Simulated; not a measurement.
Theory: DFT PBE, scalar-relativistic, plane waves, PAW. Settings: cutoff 420 eV, Γ-centred meshes spaced at most about 0.3 Å⁻¹, and about 0.25 Å⁻¹ or finer for metals (2π included), Gaussian smearing. No spin polarisation.

All energies are static (0 K, no zero-point motion).

Task: Which of these relaxed structures of Sc3OsC4 is the lowest in energy?
1.

Space group Immm (No. 71). a = 3.352 Å, b = 4.480 Å, c = 12.378 Å, α = 90.00°, β = 90.00°, γ = 90.00°
```json
{"atom": "Sc", "site": "2d", "symmetry": "mmm", "x": "0.0000", "y": "0.5000", "z": "0.0000"}
{"atom": "Sc", "site": "4i", "symmetry": "mm2", "x": "0.5000", "y": "0.5000", "z": "0.6909"}
{"atom": "Os", "site": "2b", "symmetry": "mmm", "x": "0.5000", "y": "0.0000", "z": "0.0000"}
{"atom": "C", "site": "8l", "symmetry": "m..", "x": "0.5000", "y": "0.6611", "z": "0.8722"}
```

2.

Space group Pm-3m (No. 221). a = 4.505 Å, b = 4.505 Å, c = 4.505 Å, α = 90.00°, β = 90.00°, γ = 90.00°
```csv
atom,site,symmetry,x,y,z
Sc,3d,4/mm.m,0.0000,0.0000,0.5000
Os,1b,m-3m,0.5000,0.5000,0.5000
C,1a,m-3m,0.0000,0.0000,0.0000
C,3c,4/mm.m,0.5000,0.5000,0.0000
```

3.

Space group Pmmm (No. 47). a = 2.913 Å, b = 3.615 Å, c = 7.901 Å, α = 90.00°, β = 90.00°, γ = 90.00°
```json
{"atom": "Sc", "site": "1b", "symmetry": "mmm", "x": "0.5000", "y": "0.0000", "z": "0.0000"}
{"atom": "Sc", "site": "2q", "symmetry": "mm2", "x": "0.0000", "y": "0.0000", "z": "0.3122"}
{"atom": "Os", "site": "1h", "symmetry": "mmm", "x": "0.5000", "y": "0.5000", "z": "0.5000"}
{"atom": "C", "site": "2r", "symmetry": "mm2", "x": "0.0000", "y": "0.5000", "z": "0.0993"}
{"atom": "C", "site": "2t", "symmetry": "mm2", "x": "0.5000", "y": "0.5000", "z": "0.2102"}
```

Result: 1. The next of these, cell 2, lies 0.42 eV/atom higher. Counting C atoms around Os and Sc (those within 1.25 times the shortest such distance or 1.15 times the sum of covalent radii; a slash parts the counts of unlike sites): cell 1 has Sc 6/8, Os 4; cell 2 has Sc 6, Os 6; cell 3 has Sc 6/12, Os 2. Cell 1 holds C–C pairs (shortest 1.44 Å); cell 3 holds C–C chains (shortest 1.57 Å) (bonds between like non-metal atoms; other contacts aren't counted). Origin: cell 1, reached from a measured cell (COD), among other starts; cell 2 and cell 3, invented.

Spin–orbit coupling, which can matter for Os, is left out. Cells relaxed within their symmetry can be saddle points. Some structure types and database cells were kept out of the candidates from the start, so a known form may be missing.
